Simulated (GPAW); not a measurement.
## SiB6 in GPAW: convergence with density grid spacing (A)

Input of the first run (density grid spacing (A) 0.2); the others differ in this setting and in those tied to it:

run.py

```python
from ase import Atoms
from ase.dft.bandgap import bandgap
from ase.io import write
from ase.units import GPa
from gpaw import GPAW, PW, setup_paths

setup_paths.insert(0, '.')

atoms = Atoms(['Si', 'B', 'B', 'B', 'B', 'B', 'B'],
              cell=[[4.13, 0.0, 0.0],
                    [0.0, 4.13, 0.0],
                    [0.0, 0.0, 4.13]],
              scaled_positions=[[0.0, 0.0, 0.0],
                                [0.5, 0.5, 0.79],
                                [0.5, 0.5, 0.21],
                                [0.5, 0.79, 0.5],
                                [0.79, 0.5, 0.5],
                                [0.5, 0.21, 0.5],
                                [0.21, 0.5, 0.5]],
              pbc=True)

calc = GPAW(mode=PW(800),
            h=0.2,
            xc='PBEsol',
            kpts={'size': (5, 5, 5), 'gamma': True},
            occupations={'name': 'fermi-dirac', 'width': 0.05},
            nbands=25,
            convergence={'density': 1e-05, 'energy': 1e-05},
            maxiter=100,
            txt='gpaw.txt')
atoms.calc = calc
energy = atoms.get_potential_energy()
forces = atoms.get_forces()
stress = atoms.get_stress()
calc.write('gs.gpw')
write('result.traj', atoms)
print(f'Energy: {energy:.6f} eV')
print('Forces (eV/A):')
print(forces.round(4))
print('Stress (GPa):', (stress / GPa).round(3))
print('Fermi level:', round(calc.get_fermi_level(), 4), 'eV')
print(f'Gap: {bandgap(calc)[0]:.4f} eV, direct: {bandgap(calc, direct=True)[0]:.4f} eV')
```

Potentials or basis: PAW data sets generated in the run's folder for this functional, pw.

The run is started by

```bash
$ gpaw-setup -f PBEsol B Si
$ OMP_NUM_THREADS=1 python run.py
```

Hardware: 1 thread of AMD EPYC 9R45 96-Core Processor (Zen 5) (shared host).

```csv
density grid spacing (A),"energy less the tightest run, at zero smearing (meV/atom)",SCF cycles,CPU time (s),peak memory (GiB)
0.24,refused,-,-,-
0.2,-0.09,10,7.7,0.17
0.17,0.03,10,7.8,0.18
0.15,-0.01,10,8.9,0.19
0.13,-0.01,10,9.4,0.21
0.11,0.00,10,15,0.29
0.09,0.00,10,23,0.4
```

Against the tightest run, the energy stays within 1 meV/atom from 0.2 on. The tightest run that finished is the yardstick and may itself not be fully converged.

Caveat, for the tightest run too: an odd mesh through Γ misses points on the zone boundary, where band edges often lie; forces of over 1 eV/Å show positions far from the minimum, so gaps and moduli don't describe the material at rest.
